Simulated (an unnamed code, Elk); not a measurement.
Density of states of Ca

```
Ca
1.0
     0.00000    2.79420    2.79420
     2.79420    0.00000    2.79420
     2.79420    2.79420    0.00000
Ca
1
Direct
  0.00000 0.00000 0.00000
```

The conventional cell has a = 5.588 Å, b = 5.588 Å, c = 5.588 Å, α = 90.00°, β = 90.00°, γ = 90.00°. Ca (atom 1) is surrounded by 12 Ca at 3.95 Å.

The cell is a measured one (Crystallography Open Database entry 9011033); the temperature and pressure of the measurement aren't taken into account, and nothing was relaxed.

The calculation used DFT, PBE, all-electron APW+lo, Dirac cores, scalar-relativistic bands in Elk 11.2.3 with local patches.

Numerical set-up: a Γ-centred 9×9×9 k mesh, Fermi–Dirac smearing of 0.0544 eV, R·Kmax = 8 on the mean sphere radius, lmax = 10, no spin polarisation; local orbitals for empty d or f shells were added to the species files; the unnamed code's LAPW agrees with Elk's plain run of this crystal in finding no gap (where the two part, Elk's levels and gaps are left out).

States per eV and cell, averaged over 0.6 eV, from -4.4 to 3.5 eV, with energies (bin centres) from the Fermi level; empty bins are left out. The partial columns, the largest 3 alone, are parts inside the muffin-tin spheres by angular momentum, or the part between the spheres (interstitial), summed over atoms of an element.

```csv
E (eV),total,interstitial,Ca d,Ca p
-4.2,0.01,0.01,0.00,0.00
-3.6,0.12,0.11,0.00,0.00
-3.0,0.25,0.22,0.00,0.00
-2.4,0.35,0.31,0.01,0.01
-1.9,0.48,0.41,0.02,0.01
-1.3,0.68,0.57,0.05,0.02
-0.7,0.91,0.73,0.11,0.03
-0.1,0.92,0.71,0.15,0.04
0.5,1.86,1.27,0.51,0.06
1.0,2.18,1.38,0.74,0.06
1.6,1.56,0.82,0.73,0.02
2.2,1.65,0.67,0.97,0.01
2.8,2.71,1.02,1.66,0.02
3.3,2.34,0.67,1.65,0.01
```

(1) Which of the resolved shells contributes most within 0.3 eV of the Fermi level?

Answers

(1) Ca d, with 19 % of all states there; Ca p follows with 4 %.

Wall-clock times: unnamed code, 1.4 s on one thread (processor not recorded). The unnamed code was a development build.
